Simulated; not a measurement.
The guess for Ta2C was made by a generator: random cell by space group and Wyckoff sites (P6/mmm, No. 191). Its size is a rough estimate.

```
Ta C
1.0
     3.40843    0.00000    0.00000
    -1.70421    2.95178    0.00000
     0.00000    0.00000    4.50961
Ta C
2 1
Direct
  0.00000 0.00000 0.20098
  0.00000 0.00000 0.79902
  0.00000 0.00000 0.50000
```

Computed with an electronic-structure code, DFT PBE, scalar-relativistic, plane waves, PAW. Cutoff 420 eV, Gaussian smearing, Γ-centred meshes. Cell and atoms relax first on a coarse mesh and then on a finer one. In between, the cell is made exact in the group found at 0.06 Å. In metals the finer mesh still leaves noise of several meV/atom or more. The steps can't lower the symmetry of their start. No spin polarisation.

A guess keeps its type if space group and coordination stay and the shape of the cell changes little (axis ratios within about 15 %, angles within 6°); the volume may change.

**Question.** Does this structure survive the relaxation?

**Answer.** It doesn't keep its type. The symmetry stays P6/mmm (No. 191). The volume per atom grows by 11.3 %, from 15.1 to 16.8 Å³. The shortest distance goes from 1.35 Å (Ta–C) to 2.01 Å (Ta–C). The ratio c/a of the conventional cell changes by a factor of 1.80. Counting neighbours within 15 % of an atom's shortest distance, the start has C 2, Ta 1 and the end C 2, Ta 1. In detail, at the end around Ta lie 1 C at 2.01 Å and 7 Ta at 2.88–2.91 Å; C has 2 Ta at 2.01 Å.

Space group P6/mmm (No. 191). a = 2.906 Å, b = 2.906 Å, c = 6.904 Å, α = 90.00°, β = 90.00°, γ = 120.00°
```tsv
atom	site	symmetry	x	y	z
Ta	2e	6mm	0.0000	0.0000	0.2088
C	1b	6/mmm	0.0000	0.0000	0.5000
```

Energies over the elements count from the elements' standard structures at the same level, with no fitted energy shifts.

**Question.** At what energy does it end?

**Answer.** +1.40 eV/atom. A positive value: parting into the elements would lower its energy.

The last run used an 18×18×8 mesh (in the run's order of axes) for its 3-atom cell and Gaussian smearing of 0.10 eV. These runs have no spin–orbit coupling, which can matter for Ta. The reference form of C is held partly by dispersion forces, which this level lacks. A structure relaxed within its symmetry needn't be a true minimum. Another cell of Ta2C relaxed alike, in P-3m1 (a measured cell (COD)), lies 2.02 eV/atom lower, so this cell isn't the stable form at this level.

Wall time of the runs with 3 atoms in the input, where recorded: PBE single point, 0.99 s; PBE cell relaxation (3 runs), 20 to 57 s each. They ran on one thread of Intel Xeon Platinum 8488C (Sapphire Rapids). Launch command: `dft run input.yaml --threads 1 --pin off --max-ram 2560MiB --backend cpu --events-out ev --progress --plain --runs-dir out`. This isn't a like-for-like benchmark. The hosts were shared, and the program was a development build.
